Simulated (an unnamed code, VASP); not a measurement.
Given: the input of a run of the unnamed code on Fe3Ge.

input.yaml

```yaml
crystal:
  lattice:
    - [0.0, 2.8168835416, 2.8168835416]
    - [2.8168835416, 0.0, 2.8168835416]
    - [2.8168835416, 2.8168835416, 0.0]
  atoms:
    - { symbol: Ge, position: [0.0, 0.0, 0.0] }
    - { symbol: Fe, position: [0.75, 0.75, 0.75], spin: 3.0 }
    - { symbol: Fe, position: [0.25, 0.25, 0.25], spin: 3.0 }
    - { symbol: Fe, position: [0.5, 0.5, 0.5], spin: 3.0 }
kpoints:
  mp_grid: { grid: [8, 8, 8] }
scf:
  occupations: { method: fermi_dirac, width: 0.05 }
hamiltonian:
  xc: pbesol
  pseudopotentials: { kind: all_electron, lapw: { basis_error: 0.001 } }
magnetization:
  spin_polarized: true
output:
  forces: true
  stress: true
  eigenvalues: true
```

Potentials or basis: all-electron LAPW, scalar-relativistic.

The run is started by

```bash
$ dft run input.yaml --threads 4 --pin off --max-ram 12288MiB --backend cpu --events-out ev --progress --plain --runs-dir out
```

Task: Translate it to VASP 6.6.1. Potentials there: VASP PAW PBE potentials, release 64 (Ge_d, Fe).

Result: As run (the cutoff follows the program's own potentials):

The input INCAR:

```
PREC = Accurate ; ENCUT = 520
EDIFF = 1E-7 ; ISMEAR = -1
SIGMA = 0.05 ; LREAL = F
LASPH = T ; NELM = 150
ALGO = Normal ; ISIF = 2
LWAVE = F ; LCHARG = T
ISPIN = 2 ; MAGMOM = 0 3 3 3
LORBIT = 11 ; LMAXMIX = 4
GGA = PS ; LELF = T
LVHAR = T ; NBANDS = 31
```

The input KPOINTS:

```
regular mesh
0
Gamma
  8 8 8
```

The input POSCAR:

```
Fe3Ge
1.0
    0.0000000000      2.8168835416      2.8168835416
    2.8168835416      0.0000000000      2.8168835416
    2.8168835416      2.8168835416      0.0000000000
Ge Fe
1 3
Direct
    0.0000000000      0.0000000000      0.0000000000
    0.7500000000      0.7500000000      0.7500000000
    0.2500000000      0.2500000000      0.2500000000
    0.5000000000      0.5000000000      0.5000000000
```

Potentials or basis: VASP PAW PBE potentials, release 64 (Ge_d, Fe).

Run with:

```bash
$ cat potpaw_PBE.64/Ge_d/POTCAR potpaw_PBE.64/Fe/POTCAR > POTCAR
$ mpirun -np 1 vasp_std > vasp.out
```

Both were run:

|  | VASP | unnamed code | unnamed code less VASP |
| --- | --- | --- | --- |
| gap on the k mesh at the Fermi level (eV) | none | none | - |
| pressure (GPa) | -0.2 | -0.5 | -0.28 |
| net moment per atom (μB) | 1.26 | 1.26 | -0.003 |
| size of the moment on the site where the two differ most (μB) | 2.51 | 2.55 | +0.040 |

Site moments also hang on the region over which each program counts them. A gap of «none» marks a metal or a gap that the smearing closes. The unnamed code ran all-electron here, so the differences hold the error of VASP's frozen core and of both bases.

Caveats: the PAW data sets were made with another functional, which shifts forces and pressure a little (VASP).

Run times:

|  | unnamed code | VASP |
| --- | --- | --- |
| wall time | 18 s | not given |
| run on | 4 threads | 1 core |
| processor | Arm Neoverse V1 | AMD EPYC 9R45 (Zen 5) |
| launch command | `dft run input.yaml --threads 4 --pin off --max-ram 12288MiB --backend cpu --events-out ev --progress --plain --runs-dir out` | `mpirun -np 1 vasp_std > vasp.out` |

Each run was timed once on a host shared with other jobs, which can slow it. A time includes anything else that the run computed. The unnamed code was a development build.
